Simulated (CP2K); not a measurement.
The system is Al2O3.

```
CELL_PARAMETERS angstrom
6.02149 0.00000 0.00000
5.27333 2.90695 0.00000
5.27333 1.35720 2.57068
ATOMIC_POSITIONS crystal
Al 0.30674 0.30674 0.30674
Al 0.80706 0.80706 0.80706
O 0.19349 0.19349 0.19349
O 0.41788 0.41788 0.41788
O 0.97183 0.97183 0.97183
```

Measurements of this composition are mostly on another form, of space group No. 167.

```yaml
Program: CP2K 2026.2
Task: single point
Functional: PBE
Potentials_or_basis: POTENTIAL_UZH Al GTH-PBE-q3, O GTH-PBE-q6; TZVP-MOLOPT-PBE-GTH basis
Density_cutoff: 8163 eV
k_mesh: 10 × 10 × 10
Occupations: fermi-dirac, width 0.05 eV
Spin: no spin polarisation
```

On this cell: pressure 6.9 GPa; largest force 0.061 eV/Å; band gap on the k mesh 4.27 eV, direct.

The same run follows on a disturbed copy (atoms moved at random, drawn with an rms of 0.05 Å):

```
Al O
1.0
     6.02149    0.00000    0.00000
     5.27333    2.90695    0.00000
     5.27333    1.35720    2.57068
Al O
2 3
Direct
  0.30997 0.29926 0.30500
  0.81284 0.79465 0.81420
  0.18672 0.19547 0.19193
  0.42461 0.41543 0.41805
  0.96979 0.96083 0.98729
```

Q: What changes?

A: The energy moves by +15.0 meV/atom; pressure 7.8 GPa; largest force 1.331 eV/Å; band gap on the k mesh 4.20 eV, direct.

Forces on the atoms (eV/Å):
```
Al   0.289  0.196  0.929
Al  -0.654  0.112 -0.284
O    1.291 -0.040  0.325
O   -0.801 -0.199  0.062
O   -0.088 -0.059 -1.026
```

Stress tensor (GPa, compression positive):
```
 6.17 -2.09 -0.09
-2.09 11.77 -0.11
-0.09 -0.11  5.45
```

Caveats: the basis of atomic orbitals isn't converged, which shifts pressures, moduli and gaps.

A k mesh can miss the band edges.

Timing: of two timed runs behind this (PBE single point; inputs of 5 atoms), the shorter needed 5.6 min of wall time and the longer 7.9 min, on one thread of Arm Neoverse V1. Launch command: `OMP_NUM_THREADS=1 cp2k.psmp -i al2o3_scf.inp -o al2o3_scf.out`. The hosts were shared with other jobs, which can slow a run.
